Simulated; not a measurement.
# YbMn2Sb2 (P-3m1): further runs, part 2 of 2

### Step 3. Relaxation of cell and atoms, PBEsol, collinear spin, ferromagnetic start, target pressure 2 GPa, at which the enthalpy is minimised

input.yaml

```yaml
crystal:
  lattice:
    - [4.522, 0.0, 0.0]
    - [-2.261, 3.9161668759, 0.0]
    - [0.0, 0.0, 7.439]
  atoms:
    - { symbol: Yb, position: [0.0, 0.0, 0.0], spin: 1.0 }
    - { symbol: Sb, position: [0.6666666667, 0.3333333333, 0.74] }
    - { symbol: Sb, position: [0.3333333333, 0.6666666667, 0.26] }
    - { symbol: Mn, position: [0.6666666667, 0.3333333333, 0.38], spin: 4.0 }
    - { symbol: Mn, position: [0.3333333333, 0.6666666667, 0.62], spin: 4.0 }
hamiltonian:
  xc: pbesol
  pseudopotentials: { kind: paw }
magnetization:
  spin_polarized: true
kpoints:
  mp_grid: { grid: [7, 7, 4] }
scf:
  occupations: { method: fermi_dirac, width: 0.05 }
output:
  forces: true
  stress: true
  eigenvalues: true
relax:
  f_tol: 0.01
  max_steps: 40
  cell: { stress_tol: 0.05, p_target: 2.0 }
```

Potentials or basis: built-in PAW.

Started as:

```console
dft run input.yaml --threads 2 --pin off --max-ram 5632MiB --backend cpu --events-out ev --progress --plain --runs-dir out
```

Log:

```text
Warning: where an SCF of this run starts from atoms to list the orders of its open shells, Yb (site 0, from 0) starts with 0.44 μB on its 4f shell and 0.44 μB on its 5d shell, in the place of the 1.00 μB that the deck gives it: its open shells can hold no more by Hund's first rule. To start from spheres of the given moment, type scf.initial_density.shell_occupations: []
Warning: RAYON_NUM_THREADS=2 ignored (pool sized by the plan → 2); use --threads N
Engine: dft, aarch64-unknown-linux-gnu
Pseudopotentials: kind: paw
Pseudopotential: Yb, paw, valence charge 24, recommended cutoff 420 eV (normal), Yb.paw
Pseudopotential: Sb, paw, valence charge 15, recommended cutoff 420 eV (normal), Sb.paw
Pseudopotential: Mn, paw, valence charge 15, recommended cutoff 420 eV (normal), Mn.paw
Functional definition: PBEsol
  exchange = pbesol_x
  correlation = pbesol_c
Crystal: 5 atoms, lattice volume = 131.737 Å³
Basis set: ecut = 420 eV, 2563 PW (Γ), exchange–correlation on 64×64×100 points (8 copies of the dense FFT grid, shifted against one another)
Bands: 56, of which v1, the nominal top of the filled ones, is band 42 counted from 1 (41 counted from 0)
Symmetry: 12 space group operations
Space group: P-3m1 (ITA 164), of the structure as read, at distance tolerance 5.1e-5 Å
Magnetic group: BNS 164.85 (UNI 1315), of the structure as read, at distance tolerance 5.1e-5 Å
k-points: 28 of 196
Non-local potential: Yb, projectors of the file, l = 0: 3, l = 1: 2, l = 2: 2, l = 3: 3
Non-local potential: Sb, projectors of the file, l = 0: 2, l = 1: 2, l = 2: 2, l = 3: 2
Non-local potential: Mn, projectors of the file, l = 0: 3, l = 1: 2, l = 2: 3, l = 3: 1
PAW form: soft (Blöchl's): semilocal exchange-correlation on the pseudo side does not see the compensation charge
PAW frozen core: Yb, regenerated for the run's functional, and the local potential with it (the file was generated under x = pbe(κ = 0.804, μ = 0.2195149727645171), c = pbe(β = 0.06672455060314922))
PAW frozen core: Sb, regenerated for the run's functional, and the local potential with it (the file was generated under x = pbe(κ = 0.804, μ = 0.2195149727645171), c = pbe(β = 0.06672455060314922))
PAW frozen core: Mn, regenerated for the run's functional, and the local potential with it (the file was generated under x = pbe(κ = 0.804, μ = 0.2195149727645171), c = pbe(β = 0.06672455060314922))
PAW one-centre angular grid: Yb, 590 points (default); XC on 64 Gauss nodes
[... 212 lines left out ...]
WARN: an SCF from ferrimagnetic starting moments (1.00, 0.00, 0.00, -4.00, 4.00 Bohr magnetons, atom by atom) was not made, by what the run has read of turns of its moments that order reads lower: the deck asks for what bars it, or types moments that do (magnetization.spin_polarized, in the input reference, names some of the keys), or the run goes by scf.lower_state_search: light, the default, which as a rule tries one only behind a close that has lost an order of both signs, or on which an open d or half-filled 4f shell of a PAW file has lost a moment that was set nearer to Hund's than to what is left; or, under a Hubbard U, one that names an f shell that the input leaves bare beside given moments, or a larger moment for a shell of low spin that is given one. standard, with a start from the atoms, tries one behind each close (in a relaxation, ahead of its steps or at their end). To set out from that order, type those moments (crystal.atoms[].spin; where shells were raised to Hund's moment, beside crystal.symmetry.detect: false) under scf.lower_state_search: light. The bands of the close that named these starting moments, or of the one ahead of a search that led to it (under cold or Methfessel-Paxton smearing those of the Gaussian ahead of it) read a cost of -217.54 meV for the turn to them, carried on from a small turn (-217.54 by the pairs of d shells alone)
SCF converged after 16 iterations
Magnetization: 5.2290 μB (44.6145 up, 39.3855 down)
Absolute magnetization: 6.0934 μB (∫|ρ↑−ρ↓|, with the PAW one-centre terms)
Spin contamination: 0.3554 ħ² per cell (⟨S²⟩ above its minimum at these occupations)
Per-site moments (μB) at R_I (Å): [(-0.13017198759651535, 1.2416766415485863), (-0.06523661969028009, 1.0544834195867296), (-0.06523661969028016, 1.05448341958673), (2.6387889869404937, 1.0544834195867296), (2.638788986940494, 1.05448341958673)]
Free energy (F): -34230.769113 eV
Harris-Foulkes:  -34230.769113 eV  (|F-HF|=2.91e-11)
Internal energy: -34230.724863 eV  (E = F + TS)
E sigma→0 (E₀):  -34230.746988 eV
Entropy (-TS):   -0.044250 eV (-8.850 meV/atom)
Fermi energy:    13.186510 eV
--- Per-component energies (eV) ---
  E_band       = -684.861916
  E_kinetic    = 1393.963294
  E_local      = -13073.509590  (includes V_loc(G=0)·N_el)
  E_nonlocal   = 1772.592613
  E_hartree    = 5696.927374
  E_xc         = -666.867002
  E_vxc        = -691.798674  (∫ρ·V_xc dr)
  E_paw        = -18782.951631  (= ΣΔE_a)
  E_vpaw       = -1479.964684  (= ΣTr[D̂ρ^β])
  E_aug_tail   = -0.000020  (compensation charges beyond the density's cutoff)
  E_ewald      = -10573.012109
  E_core_change = 2.132209  (= ΣΔE_core)
  E_smearing   = -0.044250  (= −TS)
  E_closure    = -0.000000  (closes the sum)
  Σ components = -34230.769113   (vs F -34230.769113, Δ=0.00e0)
--- Forces (eV/Å), atoms counted from 1 ---
  atom   1  Yb     0.00000000     0.00000000     0.00000000
  atom   2  Sb     0.00000000     0.00000000     0.00051846
  atom   3  Sb    -0.00000000    -0.00000000    -0.00051846
  atom   4  Mn     0.00000000     0.00000000    -0.00062926
  atom   5  Mn    -0.00000000    -0.00000000     0.00062926
  max |Σ_I F_I| component: 4.63e-18 eV/Å
--- Stress (GPa, compression-positive) ---
        1.970750       0.000000       0.000000
        0.000000       1.970750      -0.000000
        0.000000      -0.000000       1.985198
  P = ⅓ Tr σ = 1.9756 GPa (19.756 kbar)
--- Band table (eV; the first three rows and the last of 56) ---
  k-point 0 ↑: bands = ["-66.7393", "-66.7261", "-38.1730", "-35.7094", "-35.7094", "-35.6670", "-35.6670", "-35.5265", "-35.4921", "-15.2605", "-15.2605", "-15.2551", "-15.2551", "-15.2347", "-15.2317", "-15.2048", "-15.2048", "-15.2026", "-15.2026", "-10.5900", "-10.4744", "-10.4744", "2.0327", "3.4727", "7.7873", "9.8839", "9.9210", "9.9210", "10.1960", "10.1960", "11.2930", "11.2930", "11.8214", "12.1599", "12.1599", "12.6714", "12.7421", "12.7421", "12.8060", "12.8398", "12.8398", "12.8609", "13.7159", "13.7159", "14.8941", "15.1524", "15.8923", "15.8923", "16.2955", "16.2955", "16.9830", "17.6739", "17.7015", "17.7015", "19.5375", "19.5375"]
  k-point 1 ↑: bands = ["-66.7393", "-66.7261", "-38.1730", "-35.7094", "-35.7094", "-35.6670", "-35.6670", "-35.5266", "-35.4921", "-15.2605", "-15.2605", "-15.2551", "-15.2551", "-15.2351", "-15.2313", "-15.2046", "-15.2046", "-15.2029", "-15.2029", "-10.5902", "-10.4744", "-10.4744", "2.1909", "3.1900", "8.1331", "9.8454", "9.8546", "9.8546", "10.2594", "10.2594", "11.3389", "11.3389", "11.8182", "12.1390", "12.1390", "12.6777", "12.7458", "12.7458", "12.8076", "12.8275", "12.8275", "12.8609", "13.5795", "13.7827", "13.7827", "15.4458", "15.4458", "16.2051", "16.3936", "16.3936", "17.3162", "17.8198", "18.2337", "18.2337", "19.6600", "19.6600"]
  k-point 2 ↑: bands = ["-66.7393", "-66.7261", "-38.1730", "-35.7094", "-35.7094", "-35.6670", "-35.6670", "-35.5266", "-35.4921", "-15.2605", "-15.2605", "-15.2552", "-15.2552", "-15.2355", "-15.2309", "-15.2042", "-15.2042", "-15.2033", "-15.2033", "-10.5903", "-10.4744", "-10.4744", "2.5554", "2.7138", "8.5298", "9.7660", "9.8054", "9.8054", "10.3056", "10.3056", "11.3867", "11.3867", "11.8200", "12.1165", "12.1165", "12.7491", "12.7491", "12.7610", "12.7892", "12.8172", "12.8172", "12.8593", "12.8609", "13.8689", "13.8689", "15.1165", "15.1165", "16.4086", "16.4086", "16.5879", "17.1188", "18.6956", "19.0973", "19.0973", "19.3642", "19.3642"]
  k-point 27 ↓: bands = ["-63.8814", "-63.8787", "-38.2242", "-32.8986", "-32.8931", "-32.8339", "-32.7975", "-32.7882", "-32.7709", "-15.2816", "-15.2763", "-15.2756", "-15.2727", "-15.2418", "-15.2411", "-15.2271", "-15.2266", "-15.2249", "-15.2247", "-10.6139", "-10.5965", "-10.5797", "3.7571", "3.9335", "8.7778", "8.9878", "9.7423", "10.1211", "10.9995", "11.0108", "12.6140", "12.6679", "12.6861", "12.7074", "12.7083", "12.7204", "12.7220", "12.7865", "12.9684", "13.0500", "13.3229", "14.1927", "14.4617", "14.5653", "14.9156", "14.9904", "15.2922", "16.6524", "16.8952", "17.7287", "18.4478", "18.9060", "19.7380", "19.8899", "20.1431", "20.7291"]
--- Relaxed structure (8 steps of the walk, 7 accepted, 1 SCFs on fresh bases) ---
  F+E_penalty+E_count = -34230.76911326 eV   max|allowed force component| = 6.293e-4 eV/Å   (the final SCF, on the basis selected at the relaxed cell)
  cell:  # Å, volume = 106.0847 Å³
    - [4.114445422188978, 0.0, 2.2821333176932933e-34]
    - [-2.057222711094489, 3.563214258100244, -1.6952150082408682e-33]
    - [3.7542657563797186e-34, -3.003412605103775e-33, 7.236016684521822]
  atoms:
    - { symbol: Yb, position: [-3.5992063043359213e-35, -9.753826068721142e-35, -9.327724027298331e-20] }
    - { symbol: Sb, position: [0.6666666666666666, 0.3333333333333333, 0.7445038564470453] }
    - { symbol: Sb, position: [0.3333333333333333, 0.6666666666666666, 0.25549614355295475] }
    - { symbol: Mn, position: [0.6666666666666666, 0.3333333333333333, 0.39122614125182337] }
    - { symbol: Mn, position: [0.3333333333333333, 0.6666666666666666, 0.6087738587481768] }
```

It took 4.3 min on 2 threads of Arm Neoverse V1, shared host; peak memory 0.67 GiB.

Results:

| Property | Result |
| --- | --- |
| Free energy | -34230.7691 eV |
| Relaxed volume | 21.22 Å³/atom |
| Relaxed cell | a = 4.114 Å, b = 4.114 Å, c = 7.236 Å, α = 90.00°, β = 90.00°, γ = 120.00° |
| Space group after relaxing (to 0.05 Å) | P-3m1 (No. 164) |
| Energy change on relaxing (the enthalpy is what falls) | -76.8 meV/atom |
| Ionic steps | 8 |
| Pressure after relaxing | 2.0 GPa |
| Band gap on the k mesh | none (metal or under the smearing width) |
| Net moment | 5.23 μB per cell |
| Absolute moment | 6.09 μB per cell |
| Site moments | Yb -0.13; Sb -0.07; Mn +2.64 μB |

The path:
```tsv
step	energy change (eV)	largest force (eV/Å)	volume (Å³)
1	0.0000	0.3949	131.74
2	-0.3120	0.5258	115.17
3	-0.3904	0.2920	108.74
4	-0.3884	0.0455	106.26
5	-0.3897	0.0104	106.21
6	-0.3882	0.0044	105.98
7	-0.3895	0.0009	106.08
8	-0.3841	0.0006	106.08
```

Final structure:
```cif
data_structure
_symmetry_space_group_name_H-M 'P 1'
_symmetry_Int_Tables_number 1
_cell_length_a 4.1144
_cell_length_b 4.1144
_cell_length_c 7.2360
_cell_angle_alpha 90.000
_cell_angle_beta 90.000
_cell_angle_gamma 120.000
_cell_volume 106.08
loop_
_atom_site_label
_atom_site_type_symbol
_atom_site_fract_x
_atom_site_fract_y
_atom_site_fract_z
_atom_site_occupancy
Yb1 Yb 0.00000 0.00000 0.00000 1
Sb1 Sb 0.66667 0.33333 0.74450 1
Sb2 Sb 0.33333 0.66667 0.25550 1
Mn1 Mn 0.66667 0.33333 0.39123 1
Mn2 Mn 0.33333 0.66667 0.60877 1
```

Levels at points of the mesh, in eV from the Fermi level:
Spin up:
| k point | band 42 | band 43 | band 44 | band 45 | band 46 | band 47 |
| --- | --- | --- | --- | --- | --- | --- |
| (0.00, 0.00, 0.00) | -0.33 | 0.53 | 0.53 | 1.71 | 1.97 | 2.71 |
| (0.00, 0.00, -0.50) | -0.33 | -0.33 | 0.68 | 0.68 | 1.93 | 1.93 |
Spin down:
```tsv
k point	band 36	band 37	band 38	band 39	band 40	band 41	band 42	band 43
(0.00, 0.00, 0.00)	-0.41	-0.41	-0.25	-0.25	1.16	1.16	1.27	1.78
(0.00, 0.00, -0.50)	-0.41	-0.41	0.15	0.15	0.87	0.87	0.97	1.24
```

Caveat: the volume moved by over 15 %; the magnetic or orbital state may not be the lowest; the plane-wave basis is chosen anew once the cell has moved, so the energies of steps on either side of that aren't comparable; spin-orbit coupling is left out, which moves the levels of the heavy elements; without U or exact exchange the f levels are misplaced, which can shift volumes; only a ferromagnetic start was run, and an antiferromagnetic order may lie lower in energy; the PAW data sets come from PBE, with cores solved anew for the run's functional, which leaves a small shift of forces and pressure; the starting moments weren't kept.

### Step 4. Relaxation of cell and atoms, PBEsol, collinear spin, ferromagnetic start, target pressure 5 GPa, at which the enthalpy is minimised

Changes to input.yaml since step 3:

```diff
@@ -27,2 +27,2 @@
   max_steps: 40
-  cell: { stress_tol: 0.05, p_target: 2.0 }
+  cell: { stress_tol: 0.05, p_target: 5.0 }
```

Started as:

```console
dft run input.yaml --threads 2 --pin off --max-ram 5632MiB --backend cpu --events-out ev --progress --plain --runs-dir out
```

Wall time 4.1 min (2 threads of Arm Neoverse V1, shared host); peak memory 0.67 GiB.

Results (log left out):

- Free energy: -34230.6809 eV
- Relaxed volume: 20.38 Å³/atom
- Relaxed cell: a = 4.053 Å, b = 4.053 Å, c = 7.163 Å, α = 90.00°, β = 90.00°, γ = 120.00°
- Space group after relaxing (to 0.05 Å): P-3m1 (No. 164)
- Energy change on relaxing (the enthalpy is what falls): -59.2 meV/atom
- Ionic steps: 9
- Pressure after relaxing: 5.0 GPa
- Largest force after relaxing: 0.004 eV/Å
- Band gap on the k mesh: none (metal or under the smearing width)
- Net moment: 4.85 μB per cell
- Absolute moment: 5.73 μB per cell
- Site moments: Yb -0.14; Sb -0.06; Mn +2.47 μB

Forces in eV/Å, atoms in the order of the input:
```
Yb   0.000  0.000  0.000
Sb   0.000  0.000  0.004
Sb   0.000  0.000 -0.004
Mn   0.000  0.000  0.002
Mn   0.000  0.000 -0.002
```

Step by step:
| step | energy change (eV) | largest force (eV/Å) | volume (Å³) |
| --- | --- | --- | --- |
| 1 | 0.0000 | 0.3949 | 131.74 |
| 2 | -0.3386 | 0.4175 | 114.38 |
| 3 | 0.0652 | 1.4010 | 97.67 |
| 4 | -0.2563 | 0.6862 | 101.96 |
| 5 | -0.2992 | 0.1102 | 102.03 |
| 6 | -0.3024 | 0.0523 | 102.01 |
| 7 | -0.2990 | 0.0339 | 101.81 |
| 8 | -0.3018 | 0.0032 | 101.90 |
| 9 | -0.2958 | 0.0037 | 101.90 |

Final structure:
```yaml
crystal:
  lattice:
    - [4.05300, 0.00000, 0.00000]
    - [-2.02650, 3.51000, 0.00000]
    - [0.00000, 0.00000, 7.16295]
  atoms:
    - { symbol: Yb, position: [0.00000, 0.00000, 0.00000] }
    - { symbol: Sb, position: [0.66667, 0.33333, 0.74589] }
    - { symbol: Sb, position: [0.33333, 0.66667, 0.25411] }
    - { symbol: Mn, position: [0.66667, 0.33333, 0.39230] }
    - { symbol: Mn, position: [0.33333, 0.66667, 0.60770] }
```

Levels at points of the mesh, in eV from the Fermi level:
Spin up:
| k point | band 42 | band 43 | band 44 | band 45 | band 46 | band 47 |
| --- | --- | --- | --- | --- | --- | --- |
| (0.00, 0.00, 0.00) | -0.34 | 0.60 | 0.60 | 1.67 | 2.09 | 2.92 |
| (0.00, 0.00, -0.50) | -0.34 | -0.34 | 0.71 | 0.71 | 2.15 | 2.15 |
Spin down:
```tsv
k point	band 36	band 37	band 38	band 39	band 40	band 41	band 42	band 43
(0.00, 0.00, 0.00)	-0.43	-0.43	-0.36	-0.36	1.11	1.11	1.23	1.73
(0.00, 0.00, -0.50)	-0.43	-0.43	0.10	0.10	0.82	0.82	0.87	1.21
```

Caveat: the volume moved by over 15 %; the magnetic or orbital state may not be the lowest; the plane-wave basis is chosen anew once the cell has moved, so the energies of steps on either side of that aren't comparable; spin-orbit coupling is left out, which moves the levels of the heavy elements; without U or exact exchange the f levels are misplaced, which can shift volumes; only a ferromagnetic start was run, and an antiferromagnetic order may lie lower in energy; the PAW data sets come from PBE, with cores solved anew for the run's functional, which leaves a small shift of forces and pressure; the starting moments weren't kept.

### Step 5. Relaxation of cell and atoms, PBEsol, collinear spin, ferromagnetic start, target pressure 10 GPa, at which the enthalpy is minimised

Changes to input.yaml since step 4:

```diff
@@ -27,2 +27,2 @@
   max_steps: 40
-  cell: { stress_tol: 0.05, p_target: 5.0 }
+  cell: { stress_tol: 0.05, p_target: 10.0 }
```

Started as:

```console
dft run input.yaml --threads 2 --pin off --max-ram 5632MiB --backend cpu --events-out ev --progress --plain --runs-dir out
```

Wall time 3.9 min (2 threads of Arm Neoverse V1, shared host); peak memory 0.67 GiB.

Results (log left out):

```
Free energy                                            : -34230.4414 eV
Relaxed volume                                         : 19.34 Å³/atom
Relaxed cell                                           : a = 3.970 Å, b = 3.970 Å, c = 7.084 Å, α = 90.00°, β = 90.00°, γ = 120.00°
Space group after relaxing (to 0.05 Å)                 : P-3m1 (No. 164)
Energy change on relaxing (the enthalpy is what falls) : -11.3 meV/atom
Ionic steps                                            : 9
Pressure after relaxing                                : 10.0 GPa
Largest force after relaxing                           : 0.009 eV/Å
Band gap on the k mesh                                 : none (metal or under the smearing width)
Net moment                                             : 4.44 μB per cell
Absolute moment                                        : 5.29 μB per cell
Site moments                                           : Yb -0.14; Sb -0.06; Mn +2.27 μB
```

Forces on the atoms (eV/Å):
```
Yb   0.000  0.000  0.000
Sb   0.000  0.000  0.009
Sb   0.000  0.000 -0.009
Mn   0.000  0.000  0.004
Mn   0.000  0.000 -0.004
```

Step by step:
| step | energy change (eV) | largest force (eV/Å) | volume (Å³) |
| --- | --- | --- | --- |
| 1 | 0.0000 | 0.3949 | 131.74 |
| 2 | -0.3541 | 0.2651 | 114.29 |
| 3 | 0.0367 | 1.3638 | 97.81 |
| 4 | 0.0722 | 0.8327 | 95.50 |
| 5 | -0.0690 | 0.1544 | 96.97 |
| 6 | -0.0577 | 0.0303 | 96.65 |
| 7 | -0.0663 | 0.0304 | 96.73 |
| 8 | -0.0629 | 0.0088 | 96.68 |
| 9 | -0.0563 | 0.0092 | 96.68 |

Final structure:
```
Yb Sb Mn
1.0
     3.96967    0.00000    0.00000
    -1.98483    3.43783    0.00000
     0.00000    0.00000    7.08409
Yb Sb Mn
1 2 2
Direct
  0.00000 0.00000 0.00000
  0.66667 0.33333 0.74818
  0.33333 0.66667 0.25182
  0.66667 0.33333 0.39453
  0.33333 0.66667 0.60547
```

Levels at points of the mesh, in eV from the Fermi level:
Spin up:
| k point | band 42 | band 43 | band 44 | band 45 | band 46 | band 47 |
| --- | --- | --- | --- | --- | --- | --- |
| (0.00, 0.00, 0.00) | -0.36 | 0.66 | 0.66 | 1.58 | 2.23 | 3.17 |
| (0.00, 0.00, -0.50) | -0.36 | -0.35 | 0.71 | 0.71 | 2.44 | 2.44 |
Spin down:
```
            k point  band 37  band 38  band 39  band 40  band 41  band 42  band 43  band 44
 (0.00, 0.00, 0.00)    -0.51    -0.46    -0.45     1.06     1.06     1.15     1.66     1.93
(0.00, 0.00, -0.50)    -0.45     0.04     0.04     0.71     0.75     0.75     1.19     1.40
```

Caveat: the volume moved by over 15 %; the plane-wave basis is chosen anew once the cell has moved, so the energies of steps on either side of that aren't comparable; spin-orbit coupling is left out, which moves the levels of the heavy elements; without U or exact exchange the f levels are misplaced, which can shift volumes; only a ferromagnetic start was run, and an antiferromagnetic order may lie lower in energy; the PAW data sets come from PBE, with cores solved anew for the run's functional, which leaves a small shift of forces and pressure; the starting moments weren't kept. The state reached can hang on the start; a lower one may exist.
